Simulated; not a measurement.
**One relaxed cell of SO$_{3}$ at several levels**

A database entry relaxed whole under r2SCAN at zero pressure (P2_1/c, No. 14):

```yaml
crystal:
  lattice:
    - [6.25433, 0.00000, -0.00911]
    - [0.00000, 4.07665, 0.00000]
    - [-3.19878, 0.00000, 8.75030]
  atoms:
    - { symbol: S, position: [0.17498, 0.02571, 0.29409] }
    - { symbol: S, position: [0.82502, 0.52571, 0.20591] }
    - { symbol: S, position: [0.82502, 0.97429, 0.70591] }
    - { symbol: S, position: [0.17498, 0.47429, 0.79409] }
    - { symbol: O, position: [0.00419, 0.27553, 0.17035] }
    - { symbol: O, position: [0.99581, 0.77553, 0.32965] }
    - { symbol: O, position: [0.99581, 0.72447, 0.82965] }
    - { symbol: O, position: [0.00419, 0.22447, 0.67035] }
    - { symbol: O, position: [0.27716, 0.19099, 0.43397] }
    - { symbol: O, position: [0.72284, 0.69099, 0.06603] }
    - { symbol: O, position: [0.72284, 0.80901, 0.56603] }
    - { symbol: O, position: [0.27716, 0.30901, 0.93397] }
    - { symbol: O, position: [0.28981, 0.86063, 0.20920] }
    - { symbol: O, position: [0.71019, 0.36063, 0.29080] }
    - { symbol: O, position: [0.71019, 0.13937, 0.79080] }
    - { symbol: O, position: [0.28981, 0.63937, 0.70920] }
```

Its volume is 13.94 Å³ an atom, +1.1 % against the entry's 13.78, which is old or was flagged in a check.

Single points on this cell with plane-wave PAW DFT (r2SCAN 500 eV, hybrids 420 eV; fermi-dirac occupations of width 0.020 eV; no moments): r2SCAN on a 4×6×4 Γ-centred mesh; HSE06 on a 2×4×2 Γ-centred mesh; PBE0 on a 2×4×2 Γ-centred mesh.

Task: How do gap, pressure and charges move from level to level?

Result: The runs give:

```json
{"level": "r2SCAN", "gap (eV), or kind": "6.20", "pressure (GPa)": "0.0", "Bader charge of S (e)": "+3.85", "Bader charge of O (e)": "-1.28"}
{"level": "HSE06", "gap (eV), or kind": "7.52", "pressure (GPa)": "-2.0", "Bader charge of S (e)": "+3.89", "Bader charge of O (e)": "-1.30"}
{"level": "PBE0", "gap (eV), or kind": "8.30", "pressure (GPa)": "-2.1", "Bader charge of S (e)": "+3.89", "Bader charge of O (e)": "-1.30"}
```

Under r2SCAN the gap is 6.20 eV, over mesh and band path. HSE06 moves it by +1.32 eV and PBE0 by +2.10 eV; PBE0 keeps its exact exchange at long range, which widens the gap over HSE06's by 0.78 eV on their common mesh. The charge on S goes from +3.85 to +3.89 e under HSE06.

Caveats: the relaxation kept the start's symmetry; HSE06 is read on its mesh and at the zone's corners, PBE0 on its mesh alone; hybrid pressures are good to a few tenths of a GPa; pressure is positive in compression.

Timing: 4 timed runs behind this (inputs of 16 atoms) needed 32 to 74 s of wall time each, on 6 threads of Intel Xeon 6975P-C (Granite Rapids). Launch command: `dft run input.yaml --threads 6 --pin off --max-ram 14336MiB --backend cpu --events-out ev --progress --plain --runs-dir out`. The hosts were shared, so the times are rough. The program was a development build.
